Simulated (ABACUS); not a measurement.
# Ge (Fd-3m) in ABACUS: a series of runs

One crystal, Ge, is run at these levels: PBE; tasks: equation of state.

Everything below comes from runs of ABACUS 3.10.1. Logs are shortened: lines on timing, memory, paths and dates and some standing lists are left out, and cuts for length are marked.

## 1. The crystal as given

It takes space group Fd-3m (No. 227, cubic). Conventional cell: a = 5.658 Å, b = 5.658 Å, c = 5.658 Å, α = 90.00°, β = 90.00°, γ = 90.00°. Around Ge (site symmetry -43m) lie 4 Ge at 2.45 Å.

## 2. Equation of state, PBE, 21.28 Å³/atom (volume scaled by 0.94)

File INPUT:

```
INPUT_PARAMETERS
suffix              Ge
calculation         scf
basis_type          lcao
pseudo_dir          ./
orbital_dir         ./
symmetry            1
dft_functional      pbe
ecutwfc             100
pseudo_rcut         10
nspin               1
nbands              18
ks_solver           genelpa
smearing_method     fd
smearing_sigma      0.00367493
scf_thr             1e-07
scf_nmax            100
mixing_type         broyden
mixing_beta         0.7
cal_force           1
cal_stress          1
out_mul             1
```

File STRU:

```
ATOMIC_SPECIES
Ge 72.6300 Ge.upf

NUMERICAL_ORBITAL
Ge_confined-atom_7au_3s3p3d1f.orb

LATTICE_CONSTANT
1.8897261246

LATTICE_VECTORS
0.0000000000 2.7711609388 2.7711609388
2.7711609388 0.0000000000 2.7711609388
2.7711609388 2.7711609388 0.0000000000

ATOMIC_POSITIONS
Direct

Ge
0.0
2
0.7500000000 0.7500000000 0.7500000000 1 1 1
0.5000000000 0.5000000000 0.5000000000 1 1 1
```

File KPT:

```
K_POINTS
0
Gamma
8 8 8 0 0 0
```

Potentials or basis: PseudoDojo NC SR 0.4.1 PBE standard, TZDP LCAO (the cutoffs set its grid).

Run with:

```
$ OMP_NUM_THREADS=1 mpirun -np 4 abacus > log
```

running log:

```text
ABACUS v3.10.1

               Atomic-orbital Based Ab-initio Computation at UStc

 ------------------------------------------------------------------------------------

 READING GENERAL INFORMATION
                           global_out_dir = OUT.Ge/
                           global_in_card = INPUT
                               pseudo_dir = ./
                              orbital_dir = ./
                                    DSIZE = 4
                                    GSIZE = 1

 READING UNITCELL INFORMATION
                                    ntype = 1
                  lattice constant (Bohr) = 1.88973
              lattice constant (Angstrom) = 1

 READING ATOM TYPE 1
                               atom label = Ge
                      L=0, number of zeta = 3
                      L=1, number of zeta = 3
                      L=2, number of zeta = 3
                      L=3, number of zeta = 1
             number of atom for this type = 2

                        TOTAL ATOM NUMBER = 2
DIRECT COORDINATES
    atom                   x                   y                   z     mag                  vx                  vy                  vz
taud_Ge1            0.7500000000        0.7500000000        0.7500000000  0.0000        0.0000000000        0.0000000000        0.0000000000
taud_Ge2            0.5000000000        0.5000000000        0.5000000000  0.0000        0.0000000000        0.0000000000        0.0000000000

                          Volume (Bohr^3) = 287.218
                             Volume (A^3) = 42.5613

 Lattice vectors: (Cartesian coordinate: in unit of a_0)
                   +0            +2.77116            +2.77116
             +2.77116                  +0            +2.77116
             +2.77116            +2.77116                  +0
 Reciprocal vectors: (Cartesian coordinate: in unit of 2 pi/a_0)
             -0.18043            +0.18043            +0.18043
             +0.18043            -0.18043            +0.18043
             +0.18043            +0.18043            -0.18043
 The esolver type has been set to : ksdft_lcao

                PAO radial cut off (Bohr) = 10

 Read in pseudopotential file is Ge.upf
                     pseudopotential type = NC
          exchange-correlation functional = PBE
                 nonlocal core correction = 1
                        valence electrons = 14
                                     lmax = 2
                           number of zeta = 3
                     number of projectors = 6
                           L of projector = 0
                           L of projector = 0
                           L of projector = 1
                           L of projector = 1
                           L of projector = 2
[... 171 lines left out ...]
   longest nonlocal projector rcut (Bohr) = 1.94
                     search radius (Bohr) = 17.9
              searching radius is (Bohr)) = 17.9
         searching radius unit is (Bohr)) = 1.89
                         PeriodicBoundary = 1
                        Radius(unit:lat0) = 9.46
                                   glayer = [ 4, 4, 4 ]
                             glayer_minus = [ 3, 3, 3 ]

Find the coordinate range of the input atom(unit:lat0).
                                  min_tau = [ -13.9, -13.9, -13.9 ]
                                  max_tau = [ 20.8, 20.8, 20.8 ]
                                BoxNumber = [ 7, 7, 7 ]

 SETUP EXTENDED REAL SPACE GRID FOR GRID INTEGRATION
                          real space grid = [ 48, 48, 48 ]
                 big cell numbers in grid = [ 12, 12, 12 ]
             meshcell numbers in big cell = [ 4, 4, 4 ]
                        extended fft grid = [ 14, 14, 14 ]
                dimension of extened grid = [ 41, 41, 41 ]
                            UnitCellTotal = 125
              Atom number in sub-FFT-grid = 2
    Local orbitals number in sub-FFT-grid = 68
                                ParaV.nnr = 84966
                                 init_chg = atomic

 LCAO ALGORITHM --------------- ION=   1  ELEC=   1--------------------------------

 Density error is 0.0365229930781
----------------------------------------------------------
     Energy           Rydberg                 eV
----------------------------------------------------------
 E_KohnSham     -357.2662013109      -4860.8560406427
 E_Harris       -356.7155650945      -4853.3642505747
 E_Fermi        0.7606446522         10.3491014231
----------------------------------------------------------
[... 69 lines left out ...]
 Density error is 1.20310156872e-08
----------------------------------------------------------
     Energy           Rydberg                 eV
----------------------------------------------------------
 E_KohnSham     -357.2668102817      -4860.8643261163
 E_KS(sigma->0) -357.2668039411      -4860.8642398483
 E_Harris       -357.2668108873      -4860.8643343563
 E_band         -18.3949690712       -250.2763939024
 E_one_elec     -176.4935817119      -2401.3183717109
 E_Hartree      108.2271176665       1472.5054783808
 E_xc           -87.3837972993       -1188.9175561481
 E_Ewald        -201.6165362558      -2743.1337041022
 E_entropy(-TS) -0.0000126811        -0.0001725359
 E_descf        0.0000000000         0.0000000000
 E_exx          0.0000000000         0.0000000000
 E_Fermi        0.7833064815         10.6574314288
----------------------------------------------------------

 charge density convergence is achieved
 final etot is -4860.8643261 eV
 EFERMI = 10.657431429 eV

 STATE ENERGY(eV) AND OCCUPATIONS    NSPIN == 1
 1/29 kpoint (Cartesian) = 0.0000 0.0000 0.0000 (1226 pws)
       1       -14.5163     0.00390625
       2       -14.5163     0.00390625
       3       -14.5163     0.00390625
       4       -14.4735     0.00390625
       5       -14.4735     0.00390625
       6       -14.2299     0.00390625
[... 98 lines left out ...]
       5       -14.4458      0.0234375
       6       -14.2686      0.0234375
[... 10 lines left out ...]
      17        14.3645    1.48031e-34
      18        14.3645    1.48031e-34

[... levels at 23 further k points ...]

 correction force for each atom along direction 1 is 6.82197e-14
 correction force for each atom along direction 2 is 6.07708e-14
 correction force for each atom along direction 3 is -6.91114e-15
------------------------------------------------------------------------------------------
 TOTAL-FORCE (eV/Angstrom)
------------------------------------------------------------------------------------------
                       Ge1         0.0000000000         0.0000000000         0.0000000000
                       Ge2         0.0000000000         0.0000000000         0.0000000000
------------------------------------------------------------------------------------------

----------------------------------------------------------------
 TOTAL-STRESS (KBAR)
----------------------------------------------------------------
        98.1412129222         0.0000000000         0.0000000000
         0.0000000000        98.1412129222         0.0000000000
        -0.0000000000         0.0000000000        98.1412129222
----------------------------------------------------------------
 TOTAL-PRESSURE: 98.141213 KBAR

 --------------------------------------------
 !FINAL_ETOT_IS -4860.8643261162851559 eV
 --------------------------------------------
```

mulliken.txt:

```text
 0
CALCULATE THE MULLIkEN ANALYSIS FOR EACH ATOM
 Total charge:	28
Decomposed Mulliken populations
0                             Zeta of Ge              Spin 1
s                                      0              1.5963
[... 91 lines left out ...]
SUM OVER M+Zeta                                      10.2332

fz^3                                   0              0.0016
fxz^2                                  0              0.0015
fyz^2                                  0              0.0015
fzx^2-zy^2                             0              0.0013
fxyz                                   0              0.0011
fx^3-3*xy^2                            0              0.0015
f3yx^2-y^3                             0              0.0016
SUM OVER M                                            0.0100
SUM OVER M+Zeta                                       0.0100

SUM OVER M+Zeta+L                                    14.0000

Total Charge on atom:                 Ge             14.0000
```

Run time: 6.7 s. Hardware: 4 MPI ranks of Intel Xeon at 2.60GHz (Ice Lake), shared host; peak memory 0.44 GiB.

What came out:

```
Free energy            : -4860.8643 eV
Pressure               : 9.8 GPa
Band gap on the k mesh : 0.38 eV, indirect (least direct gap 0.72 eV)
```

Caveat: the atomic orbitals were generated for these runs and aren't a published set; the basis of atomic orbitals isn't converged, which shifts pressures, moduli and gaps.

## 3. Equation of state, PBE, 21.73 Å³/atom (volume scaled by 0.96)

INPUT is that of step 2.

STRU, as its differences from that of step 2:

```diff
@@ -10,5 +10,5 @@
 LATTICE_VECTORS
-0.0000000000 2.7711609388 2.7711609388
-2.7711609388 0.0000000000 2.7711609388
-2.7711609388 2.7711609388 0.0000000000
+0.0000000000 2.7906767997 2.7906767997
+2.7906767997 0.0000000000 2.7906767997
+2.7906767997 2.7906767997 0.0000000000
```

KPT is that of step 2.

Potentials or basis: PseudoDojo NC SR 0.4.1 PBE standard, TZDP LCAO (the cutoffs set its grid).

Run with:

```
$ OMP_NUM_THREADS=1 mpirun -np 4 abacus > log
```

Wall time 6.2 s (4 MPI ranks of Intel Xeon at 2.60GHz (Ice Lake), shared host); peak memory 0.44 GiB.

The run converged. Its results:

| Property | Result |
| --- | --- |
| Free energy | -4860.9137 eV |
| Pressure | 7.7 GPa |
| Band gap on the k mesh | 0.31 eV, indirect (least direct gap 0.52 eV) |

Caveat: the atomic orbitals were generated for these runs and aren't a published set; the basis of atomic orbitals isn't converged, which shifts pressures, moduli and gaps.

## 4. Equation of state, PBE, 22.19 Å³/atom (volume scaled by 0.98)

INPUT is that of step 3.

STRU, as its differences from that of step 3:

```diff
@@ -10,5 +10,5 @@
 LATTICE_VECTORS
-0.0000000000 2.7906767997 2.7906767997
-2.7906767997 0.0000000000 2.7906767997
-2.7906767997 2.7906767997 0.0000000000
+0.0000000000 2.8099234548 2.8099234548
+2.8099234548 0.0000000000 2.8099234548
+2.8099234548 2.8099234548 0.0000000000
```

KPT is that of step 3.

Run with:

```
$ OMP_NUM_THREADS=1 mpirun -np 4 abacus > log
```

It took 6 s on 4 MPI ranks of Intel Xeon at 2.60GHz (Ice Lake), shared host; peak memory 0.44 GiB.

Results (log left out):

* Free energy: -4860.9521 eV
* Pressure: 5.9 GPa
* Band gap on the k mesh: 0.25 eV, indirect (least direct gap 0.32 eV)

Caveat: the atomic orbitals were generated for these runs and aren't a published set; the basis of atomic orbitals isn't converged, which shifts pressures, moduli and gaps.

## 5. Equation of state, PBE, 22.64 Å³/atom

INPUT is that of step 4.

STRU, as its differences from that of step 4:

```diff
@@ -10,5 +10,5 @@
 LATTICE_VECTORS
-0.0000000000 2.8099234548 2.8099234548
-2.8099234548 0.0000000000 2.8099234548
-2.8099234548 2.8099234548 0.0000000000
+0.0000000000 2.8289100000 2.8289100000
+2.8289100000 0.0000000000 2.8289100000
+2.8289100000 2.8289100000 0.0000000000
```

KPT is that of step 4.

Run with:

```
$ OMP_NUM_THREADS=1 mpirun -np 4 abacus > log
```

Wall time 7.8 s (4 MPI ranks of Intel Xeon at 2.60GHz (Ice Lake), shared host); peak memory 0.44 GiB.

It converged, with:

```yaml
Free_energy: -4860.9805 eV
Pressure: 4.2 GPa
Band_gap_on_the_k_mesh: 0.13 eV, direct
```

Caveat: the atomic orbitals were generated for these runs and aren't a published set; the basis of atomic orbitals isn't converged, which shifts pressures, moduli and gaps.

## 6. Equation of state, PBE, 23.09 Å³/atom (volume scaled by 1.02)

INPUT is that of step 5.

STRU, as its differences from that of step 5:

```diff
@@ -10,5 +10,5 @@
 LATTICE_VECTORS
-0.0000000000 2.8289100000 2.8289100000
-2.8289100000 0.0000000000 2.8289100000
-2.8289100000 2.8289100000 0.0000000000
+0.0000000000 2.8476450493 2.8476450493
+2.8476450493 0.0000000000 2.8476450493
+2.8476450493 2.8476450493 0.0000000000
```

KPT is that of step 5.

Potentials or basis: PseudoDojo NC SR 0.4.1 PBE standard, TZDP LCAO (the cutoffs set its grid).

Run with:

```
$ OMP_NUM_THREADS=1 mpirun -np 4 abacus > log
```

Run time: 7.4 s. Hardware: 4 MPI ranks of Intel Xeon at 2.60GHz (Ice Lake), shared host; peak memory 0.48 GiB.

The run converged. Its results:

* Free energy: -4861.0004 eV
* Pressure: 2.8 GPa
* Band gap on the k mesh: none (metal or under the smearing width)

Caveat: the atomic orbitals were generated for these runs and aren't a published set; the basis of atomic orbitals isn't converged, which shifts pressures, moduli and gaps.

## 7. Equation of state, PBE, 23.54 Å³/atom (volume scaled by 1.04)

INPUT is that of step 6.

STRU, as its differences from that of step 6:

```diff
@@ -10,5 +10,5 @@
 LATTICE_VECTORS
-0.0000000000 2.8476450493 2.8476450493
-2.8476450493 0.0000000000 2.8476450493
-2.8476450493 2.8476450493 0.0000000000
+0.0000000000 2.8661367691 2.8661367691
+2.8661367691 0.0000000000 2.8661367691
+2.8661367691 2.8661367691 0.0000000000
```

KPT is that of step 6.

Run with:

```
$ OMP_NUM_THREADS=1 mpirun -np 4 abacus > log
```

Run time: 7.4 s. Hardware: 4 MPI ranks of Intel Xeon at 2.60GHz (Ice Lake), shared host; peak memory 0.44 GiB.

The run converged. Its results:

| Quantity | Value |
| --- | --- |
| Free energy | -4861.0125 eV |
| Pressure | 1.5 GPa |
| Band gap on the k mesh | none (metal or under the smearing width) |

Caveat: the atomic orbitals were generated for these runs and aren't a published set; the basis of atomic orbitals isn't converged, which shifts pressures, moduli and gaps.

## 8. Equation of state, PBE, 24.00 Å³/atom (volume scaled by 1.06)

INPUT is that of step 7.

STRU, as its differences from that of step 7:

```diff
@@ -10,5 +10,5 @@
 LATTICE_VECTORS
-0.0000000000 2.8661367691 2.8661367691
-2.8661367691 0.0000000000 2.8661367691
-2.8661367691 2.8661367691 0.0000000000
+0.0000000000 2.8843929095 2.8843929095
+2.8843929095 0.0000000000 2.8843929095
+2.8843929095 2.8843929095 0.0000000000
```

KPT is that of step 7.

Run with:

```
$ OMP_NUM_THREADS=1 mpirun -np 4 abacus > log
```

It took 6.9 s on 4 MPI ranks of Intel Xeon at 2.60GHz (Ice Lake), shared host; peak memory 0.44 GiB.

It converged, with:

* Free energy: -4861.0176 eV
* Pressure: 0.3 GPa
* Band gap on the k mesh: none (metal or under the smearing width)

Caveat: the atomic orbitals were generated for these runs and aren't a published set; the basis of atomic orbitals isn't converged, which shifts pressures, moduli and gaps.

## 9. Equation of state, PBE

Potentials or basis: PseudoDojo NC SR 0.4.1 PBE standard, TZDP LCAO (the cutoffs set its grid).

This step only gathers the single runs of the series.

Results:

| Quantity | Value |
| --- | --- |
| Equilibrium volume | 24.15 Å³/atom (rough: see the caveat) |
| Bulk modulus | 56 GPa (rough) |

Energy against volume, from the lowest point:
| volume (Å³/atom) | energy (meV/atom) |
| --- | --- |
| 21.281 | 76.65 |
| 21.733 | 51.97 |
| 22.186 | 32.74 |
| 22.639 | 18.56 |
| 23.092 | 8.60 |
| 23.545 | 2.55 |
| 23.997 | 0.00 |

Caveat: the atomic orbitals were generated for these runs and aren't a published set; the minimum lies near or beyond the end of the volumes run; the basis of atomic orbitals isn't converged, which shifts pressures, moduli and gaps.
